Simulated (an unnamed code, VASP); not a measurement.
## AgBr, level by level in two programs

```xyz
2
Lattice="0.0000 2.8702 2.8702 2.8702 0.0000 2.8702 2.8702 2.8702 0.0000" Properties=species:S:1:pos:R:3 pbc="T T T"
Ag    0.0000    0.0000    0.0000
Br    2.8702    2.8702    2.8702
```

Single points on this cell with VASP 6.6.1 and the unnamed code. Each row is one pair of runs. Alike in all rows: spin: off; k mesh: 8 × 8 × 8; the unnamed code's potentials, cutoff: unnamed-code PAW, 420 eV.

```tsv
level	smearing	VASP's potentials, cutoff	gap on the k mesh at the Fermi level (eV), VASP	gap on the k mesh at the Fermi level (eV), the unnamed code	least direct gap on the mesh (eV), VASP	least direct gap on the mesh (eV), the unnamed code	pressure (GPa), VASP	pressure (GPa), the unnamed code
PBE	fermi-dirac, width 0.05 eV	VASP PAW PBE potentials, release 64 (Ag, Br), 520 eV	0.67	0.67	2.61	2.61	2.3	2.3
PBE	gaussian, width 0.02 eV	VASP PAW PBE potentials, release 64 (Ag_GW, Br_GW), 550 eV	0.66	0.67	2.60	2.61	2.2	2.3
PBE	gaussian, width 0.1 eV	VASP PAW PBE potentials, release 64 (Ag_GW, Br_GW), 550 eV	0.66	0.67	2.60	2.61	2.2	2.3
LDA	gaussian, width 0.02 eV	VASP PAW LDA potentials, release 54 (Ag, Br), 520 eV	?	0.38	?	2.31	?	-4.2
PBEsol	fermi-dirac, width 0.05 eV	VASP PAW PBE potentials, release 64 (Ag, Br), 520 eV	0.50	0.50	2.45	2.45	-1.7	-1.7
```

Q: Fill in what VASP gave in row 4.

A: gap on the k mesh at the Fermi level (eV): 0.41; least direct gap on the mesh (eV): 2.34; pressure (GPa): -4.1.

Caveats: the PAW data sets were made with another functional, which shifts forces and pressure a little (VASP); the PAW data sets come from PBE, with cores solved anew for the run's functional, which leaves a small shift of forces and pressure (unnamed code).

Wall times: LDA single point in the unnamed code, 0.81 s on 2 threads; PBEsol single point in the unnamed code, 0.89 s on 2 threads. Between them, the runs used 1 to 2 threads of various AMD EPYC, Arm Neoverse and Intel Xeon processors. The hosts were shared with other jobs. The unnamed code was a development build.
